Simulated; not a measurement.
H:

```xyz
1
Lattice="2.6496 0.0000 0.0000 0.0000 2.6496 0.0000 0.0000 0.0000 0.9805" Properties=species:S:1:pos:R:3 pbc="T T T"
H     0.0000    0.0000    0.4902
```

* Program: an electronic-structure code
* Task: relaxation of cell and atoms
* Functional: RPBE
* Dispersion: D3(BJ)
* Potentials or basis: built-in PAW
* Cutoff: 420 eV (not typed: the program's choice for these potentials)
* k mesh: 10 × 10 × 26
* Occupations: fermi-dirac, width 0.1 eV
* Spin: no spin polarisation

At the start: volume 6.88 Å³/atom.

Task: How do energy, volume and symmetry change on relaxing?

Result: It ends after 16 steps and the volume is 5.05 Å³/atom (-26.7 %); space group P4/mmm (No. 123, to 0.05 Å).

Step by step:
```tsv
step	energy change (eV)	largest force (eV/Å)	volume (Å³)
1	0.0000	0.0000	6.88
2	-0.0004	0.0000	6.89
3	-0.0008	0.0000	6.82
4	-0.0013	0.0000	6.70
5	-0.0017	0.0000	6.53
6	-0.0018	0.0000	6.49
7	-0.0012	0.0000	6.49
8	-0.0016	0.0000	6.31
9	-0.0028	0.0000	5.91
10	-0.0048	0.0000	5.31
11	-0.0048	0.0000	5.28
12	-0.0050	0.0000	5.18
13	-0.0035	0.0000	5.18
14	-0.0039	0.0000	5.02
15	-0.0039	0.0000	5.05
16	-0.0036	0.0000	5.05
```

Final structure:
```xyz
1
Lattice="2.2547 0.0000 0.0000 0.0000 2.2547 0.0000 0.0000 0.0000 0.9924" Properties=species:S:1:pos:R:3 pbc="T T T"
H     0.0000    0.0000    0.4962
```

Caveat: the potentials were made for another functional, which shifts forces and pressure; the volume moved by over 15 %; the plane-wave basis is chosen anew once the cell has moved, so the energies of steps on either side of that aren't comparable; the pressure holds a Pulay correction of +0.4 GPa for the finite cutoff; pairwise dispersion overbinds metals, which lowers pressure and volume.

The RPBE+D3(BJ) cell relaxation behind this took 9.6 s of wall time on 2 threads of Arm Neoverse V2, with a peak memory of 0.26 GiB. Command: `dft run input.yaml --threads 2 --pin off --max-ram 5632MiB --backend cpu --events-out ev --progress --plain --runs-dir out`. The host was shared, so the time is rough. The program was a development build.
